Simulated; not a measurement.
AlPt3 under changes of volume

One of the cells (14.715 Å³/atom); the others are scaled copies at fixed shape and fractional positions:

```xyz
4
Lattice="3.8899 0.0000 0.0000 0.0000 3.8899 0.0000 0.0000 0.0000 3.8899" Properties=species:S:1:pos:R:3 pbc="T T T"
Pt    1.9450    0.0000    1.9450
Pt    1.9450    1.9450    0.0000
Pt    0.0000    1.9450    1.9450
Al    0.0000    0.0000    0.0000
```

The cell comes from a database or a generator and needn't be the stable form of this composition.

| Quantity | Value |
| --- | --- |
| Program | unnamed code |
| Functional | PBE |
| Potentials or basis | built-in PAW |
| Cutoff | 420 eV (not typed: the program's choice for these potentials) |
| k mesh | 7 × 7 × 7 |
| Occupations | fermi-dirac, width 0.05 eV |
| Spin | no spin polarisation |

```tsv
volume (Å³/atom)	energy over the lowest point (meV/atom)	pressure (GPa)
13.832	?	?
14.127	45.05	16.8
14.421	19.98	10.7
14.715	5.34	5.4
15.009	0.00	0.6
15.304	2.85	-3.6
15.598	12.96	-7.3
```

Task: What does the run at 13.832 Å³/atom give?

Result: Energy over the lowest point 81.88 meV/atom; pressure 23.6 GPa.

Worked out: A Birch-Murnaghan fit of order 3 (a polynomial in V^(-2/3)) to the other rows has its minimum at 15.05 Å³/atom with B0 = V·E''(V) = 225 GPa and B' = 5.3. It gives 82.10 meV/atom at 13.832 Å³/atom, against the run's 81.88, and -dE/dV = 23.6 GPa, against 23.6.

Energies are extrapolated to zero smearing.

Time and hardware: 7 timed runs behind this (PBE single point; inputs of 4 atoms) needed 0.99 to 1.5 s of wall time each (median 1.3 s), on 2 threads of Arm Neoverse V2. Launch command: `dft run input.yaml --threads 2 --pin off --max-ram 5120MiB --backend cpu --events-out ev --progress --plain --runs-dir out`. The hosts were shared, and the program was a development build.
